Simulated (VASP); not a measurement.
Runs of VASP 6.6.1 on Ti2CCl2. The cell holds a slab with vacuum, 10 atoms: a = 3.234 Å, b = 3.234 Å, c = 29.807 Å, α = 90.00°, β = 90.00°, γ = 120.00°. 

```tsv
level	U	gap on the mesh (eV)	largest force (eV/Å)
PBEsol+U	Ti d U = 8 eV	none	0.65
PBEsol+U	Ti d U = 5 eV	none	0.46
PBEsol	-	none	0.43
PBEsol+U	Ti d U = 2 eV	none	0.29
PBEsol+U	Ti d U = 6 eV	none	0.52
PBEsol+U	Ti d U = 3 eV	none	(b)
PBEsol+U	Ti d U = 4 eV	none	(a)
```

Alike in all rows: task single point; potentials or basis VASP PAW PBE potentials, release 64 (Cl, Ti_sv, C); no spin polarisation; cell as given; k mesh 7 × 7 × 1; cutoff (eV) 520; smearing fermi-dirac 0.05 eV.

Q: Fill in the values left out.

A: (a) 0.40; (b) 0.35.

Caveats: the PAW data sets were made with another functional, which shifts forces and pressure a little; U without spin polarisation on a metal has little footing (some runs); semilocal functionals often make such compounds metallic where correlation or magnetic order opens a gap, which also shifts bond lengths (some runs).

A gap of «none» marks a metal or a gap under the smearing width.

Wall-clock times with 10 atoms in the input: PBEsol+U single point (6 runs), 2.5 to 2.6 min each; PBEsol single point, 3 min. They ran on one MPI rank of Intel Xeon Platinum 8375C (Ice Lake). Launch command: `mpirun -np 1 vasp_std > vasp.out`. This isn't a like-for-like benchmark. The hosts were shared, so the times are rough.
